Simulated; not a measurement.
Debugging a comparison of functionals at one structure of GaSb, space group I-4m2 (the DFT code, driven from Python).

The script, `run_xc.py`:
```python
# -*- coding: utf-8 -*-
'''Functional comparison for GaSb (totals differ with the potentials too).'''

import dft as az

crystal = (
    az.Lattice.of((-2.753434, 2.753434, 1.590707), (2.753434, -2.753434, 1.590707), (2.753434, 2.753434, -1.590707))
    .atom('Ga', (0.25, 0.75, 0.5))
    .atom('Sb', (0.0, 0.0, 0.0))
)

job = (
    crystal.calculation()
    .basis(550)
    .kpoints(8, 8, 8)
    .occupations('Fixed')
    .stress()
)

rows = []
for value in ['lda', 'pbesol', 'blyp', 'r2scan']:
    r = job.functional(value).run().report
    rows.append((value, r['free_energy_ev'] / len(r['lattice']['sites']), r['n_iterations'], sum(r['stress_gpa'][i][i] for i in range(3)) / 3, r['n_kpoints']))

print('  functional   F/atom (eV)    iterations       P (GPa)      k-points')
for row in rows:
    print(f'{str(row[0]):>12s}  {row[1]:12.5f}  {row[2]:12d}  {row[3]:12.3f}  {row[4]:12d}')
```

`python run_xc.py` gives:
```text
RunWarning: iter 1: σ=0 fill of 14 bands saw a band overlap (occupied 11.3829 eV > unoccupied 7.5746 eV) — on an unconverged iterate often a transient of an unconverged empty band; one that stands at the close is told there (band_overlap_at_count); if the run fails to converge, the spectrum is likely genuinely metallic at σ=0 — use a smearing of finite width or the tetrahedron method (which not every kind of run takes: see the entry of scf.occupations.method in the input reference), with at [...]
RunWarning: a fill by count may have filled part of one level: at k-index 45 the highest filled band, 7.954498 eV, and the lowest empty band, 7.954498 eV, stand 1.155e-14 eV apart, within the solve's uncertainty, 3.162e-4 eV. If they are one level, whatever splits it, however little, can move the result. A smearing (`scf.occupations.method` with a `width`) well over the split that the run's distortions make, where the deck can take one, can fill the level evenly. On an open shell (a free atom, [...]
RunWarning: the bands overlap at the fill by count (14 filled at each k-point of a channel): the highest filled level, 11.412543 eV at k-index 4, stands 3.8179 eV over the lowest empty one, 7.594651 eV at k-index 46, so that a fill of the lowest levels lies lower and no gap is reported. A metal, or a carrier in a host's bands, wants a smearing of finite width or the tetrahedron method (`scf.occupations.method`). A defect's level that its images broaden is meant whole, and this fill is then the [...]
  functional   F/atom (eV)    iterations       P (GPa)      k-points
         lda   -5021.01543             7        -0.760            59
      pbesol   -5075.27903             6         0.679            59
        blyp   -5146.60008             7         8.603            59
      r2scan   -5144.26447             7         2.240            59
```
(Warnings from the package without file and line, shortened, repeats left out.)

No error stopped it. What is wrong with the input all the same?

The fault: fixed occupations, though the bands overlap at this level of theory. Mended:

```diff
--- before
+++ after
@@ -15,3 +15,3 @@
     .kpoints(8, 8, 8)
-    .occupations('Fixed')
+    .occupations('fermi_dirac', width=0.05)
     .stress()
```

The mended script runs so:

Running `python run_xc.py` prints:
```text
  functional   F/atom (eV)    iterations       P (GPa)      k-points
         lda   -5021.35797             6        -4.262            59
      pbesol   -5075.62725             6        -2.827            59
        blyp   -5146.93449             8         5.087            59
      r2scan   -5144.63133             6        -1.426            59
```

Notes:
- BLYP can be off by several per cent in the lattices of metals, and by several GPa in the pressure at a fixed cell.
- The mesh is modest for a metal, so energies can be off by several to tens of meV an atom and pressures by half a GPa or more; differences at equal mesh fare better.
- Pressure is positive in compression.
- The structure comes from a database of computed cells and needn't be a stable or known phase.
- Total energies of different functionals can't be compared; pressures, moments and gaps at this one structure can.
- Hardware and time: 32 s on 1 thread of Arm Neoverse V2, with other jobs on the host, peak memory 0.64 GiB.
